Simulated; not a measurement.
## GaN: Mg on a Ga site

Computed with DFT PBE, scalar-relativistic, plane waves, PAW. Run with 420 eV cutoff, 2×2×2 k-mesh, Gaussian smearing of 0.01 eV, collinear spin in charge 0 alone.

Host crystal, relaxed:

```
CELL_PARAMETERS angstrom
0.00000 2.27424 2.27424
2.27424 0.00000 2.27424
2.27424 2.27424 0.00000
ATOMIC_POSITIONS crystal
Ga 0.00000 0.00000 0.00000
N 0.25000 0.25000 0.25000
```

Supercell of 54 atoms, rows in host cell vectors: 3 -3 0; 3 0 -3; 3 0 0. Atoms relax at the host's cell from a start displaced at random by 0.06 Å near the defect, so other minima may exist. The cell is small, so energies carry finite-size errors of tenths of an eV. The host's Kohn–Sham gap is 1.54 eV.

Defect: Mg on a Ga site, charge 0.

Command:

```bash
dft run input.yaml --threads 8 --pin off --max-ram 20480MiB --backend cpu --events-out ev --progress --plain --runs-dir out
```

The input:

```yaml
crystal:
  lattice:
    - [-6.8227155016, 6.8227155016, 0.0]
    - [-6.8227155016, 0.0, 6.8227155016]
    - [0.0, 6.8227155016, 6.8227155016]
  atoms:
    - { symbol: Mg, position: [0.9839353643, 1.0064266305, 0.3387115893], spin: 0.2 }
    - { symbol: Ga, position: [0.3333333333, 1.0, 0.3333333333] }
    - { symbol: Ga, position: [1.0, 0.3333333333, 0.3333333333] }
    - { symbol: Ga, position: [1.0, 1.0, 0.6666666667] }
    - { symbol: Ga, position: [0.6666666667, 1.0, 0.3333333333] }
    - { symbol: Ga, position: [0.3333333333, 0.3333333333, 0.3333333333] }
    - { symbol: Ga, position: [0.3333333333, 1.0, 0.6666666667] }
    - { symbol: Ga, position: [1.0, 0.6666666667, 0.3333333333] }
    - { symbol: Ga, position: [1.0, 0.3333333333, 0.6666666667] }
    - { symbol: Ga, position: [1.0, 1.0, 0.0] }
    - { symbol: Ga, position: [0.6666666667, 0.3333333333, 0.3333333333] }
    - { symbol: Ga, position: [0.6666666667, 1.0, 0.6666666667] }
    - { symbol: Ga, position: [0.3333333333, 0.6666666667, 0.3333333333] }
    - { symbol: Ga, position: [0.3333333333, 0.3333333333, 0.6666666667] }
    - { symbol: Ga, position: [0.3333333333, 1.0, 0.0] }
    - { symbol: Ga, position: [1.0, 0.6666666667, 0.6666666667] }
    - { symbol: Ga, position: [1.0, 0.3333333333, 0.0] }
    - { symbol: Ga, position: [0.6666666667, 0.6666666667, 0.3333333333] }
    - { symbol: Ga, position: [0.6666666667, 0.3333333333, 0.6666666667] }
    - { symbol: Ga, position: [0.6666666667, 1.0, 1.0] }
    - { symbol: Ga, position: [0.3333333333, 0.6666666667, 0.6666666667] }
    - { symbol: Ga, position: [0.3333333333, 0.3333333333, 0.0] }
    - { symbol: Ga, position: [1.0, 0.6666666667, 1.0] }
    - { symbol: Ga, position: [0.6666666667, 0.6666666667, 0.6666666667] }
    - { symbol: Ga, position: [0.6666666667, 0.3333333333, 0.0] }
    - { symbol: Ga, position: [0.3333333333, 0.6666666667, 0.0] }
    - { symbol: Ga, position: [0.6666666667, 0.6666666667, 1.0] }
    - { symbol: "N", position: [0.8993329556, 0.9087451603, 0.2620763652], spin: 0.2 }
    - { symbol: "N", position: [0.2675381773, 0.9140850177, 0.2390850756], spin: 0.2 }
    - { symbol: "N", position: [0.9196638331, 0.2469577453, 0.2459455331], spin: 0.2 }
    - { symbol: "N", position: [0.9105246055, 0.9186492184, 0.5834828315], spin: 0.2 }
    - { symbol: "N", position: [0.5833333333, 0.9166666667, 0.25] }
    - { symbol: "N", position: [0.25, 0.25, 0.25] }
    - { symbol: "N", position: [0.25, 0.9166666667, 0.5833333333] }
    - { symbol: "N", position: [0.9166666667, 0.5833333333, 0.25] }
    - { symbol: "N", position: [0.9166666667, 0.25, 0.5833333333] }
    - { symbol: "N", position: [0.9166666667, 0.9166666667, 0.9166666667] }
    - { symbol: "N", position: [0.5833333333, 0.25, 0.25] }
    - { symbol: "N", position: [0.5833333333, 0.9166666667, 0.5833333333] }
    - { symbol: "N", position: [0.25, 0.5833333333, 0.25] }
    - { symbol: "N", position: [0.25, 0.25, 0.5833333333] }
    - { symbol: "N", position: [0.25, 0.9166666667, 0.9166666667] }
    - { symbol: "N", position: [0.9166666667, 0.5833333333, 0.5833333333] }
    - { symbol: "N", position: [0.9166666667, 0.25, 0.9166666667] }
    - { symbol: "N", position: [0.5833333333, 0.5833333333, 0.25] }
    - { symbol: "N", position: [0.5833333333, 0.25, 0.5833333333] }
    - { symbol: "N", position: [0.5833333333, 0.9166666667, 0.9166666667] }
    - { symbol: "N", position: [0.25, 0.5833333333, 0.5833333333] }
    - { symbol: "N", position: [0.25, 0.25, 0.9166666667] }
    - { symbol: "N", position: [0.9166666667, 0.5833333333, 0.9166666667] }
    - { symbol: "N", position: [0.5833333333, 0.5833333333, 0.5833333333] }
    - { symbol: "N", position: [0.5833333333, 0.25, 0.9166666667] }
    - { symbol: "N", position: [0.25, 0.5833333333, 0.9166666667] }
    - { symbol: "N", position: [0.5833333333, 0.5833333333, 0.9166666667] }
  host:
    lattice:
      - [0.0, 2.2742385005, 2.2742385005]
      - [2.2742385005, 0.0, 2.2742385005]
      - [2.2742385005, 2.2742385005, 0.0]
    atoms:
      - { symbol: Ga, position: [0.0, 0.0, 0.0] }
      - { symbol: "N", position: [0.25, 0.25, 0.25] }
basis:
  ecutwfc: 420
  xc_grid: 2
kpoints:
  mp_grid: { grid: [2, 2, 2], shift: [0.0, 0.0, 0.0] }
hamiltonian:
  xc: pbe
scf:
  occupations: { method: gaussian, width: 0.01 }
output:
  forces: true
  stress: false
  eigenvalues: true
  populations: true
  charged_corrections:
    defect_position: [1.0, 1.0, 0.33333333]
    epsilon: [[10.9987, 0.0, 0.0], [0.0, 10.9987, 0.0], [0.0, 0.0, 10.9987]]
  write_density: true
  write_potential: true
  elf: true
  volumetric_format: npy
magnetization:
  spin_polarized: true
relax:
  adjacent_minimum: "off"
  f_tol: 0.025
  max_steps: 45
```

From the output:

```
Warning: RAYON_NUM_THREADS=8 ignored (pool sized by the plan → 8); use --threads N
Crystal: 54 atoms, lattice volume = 635.187 Å³
Basis set: ecut = 420 eV, 12339 PW (Γ), exchange–correlation on 144×144×144 points (8 copies of the dense FFT grid, shifted against one another)
Bands: 296, of which v1, the nominal top of the filled ones, is band 242 counted from 1 (241 counted from 0)
Symmetry: 1 space group operations
Space group: P1 (ITA 1), of the structure as read, at distance tolerance 8.6e-5 Å
k-points: 8
relax step   1: F+E_penalty+E_count = -110672.57273577 eV  Δ(F+E_penalty+E_count) = +0.000e0 eV  max|allowed force component| = 1.925e0 eV/Å  Δτ_max = 0.0000 Å
relax step   2: F+E_penalty+E_count = -110672.97077639 eV  Δ(F+E_penalty+E_count) = -3.980e-1 eV  max|allowed force component| = 1.151e0 eV/Å  Δτ_max = 0.0923 Å
relax step   3: F+E_penalty+E_count = -110673.14334768 eV  Δ(F+E_penalty+E_count) = -1.726e-1 eV  max|allowed force component| = 2.101e-2 eV/Å  Δτ_max = 0.0788 Å
relax step   4: F+E_penalty+E_count = -110673.14334906 eV  Δ(F+E_penalty+E_count) = -1.371e-6 eV  max|allowed force component| = 2.137e-2 eV/Å  Δτ_max = 0.0000 Å
SCF converged after 7 iterations
Free energy (F): -110673.143349 eV
E sigma→0 (E₀):  -110673.142254 eV
Fermi energy:    9.011993 eV
```

The relaxation gained 0.57 eV in 4 steps. It took 7 min on 8 threads of Intel(R) Xeon(R) Processor @ 2.50GHz (Skylake/Cascade Lake) (shared host), peak memory 7.2 GiB.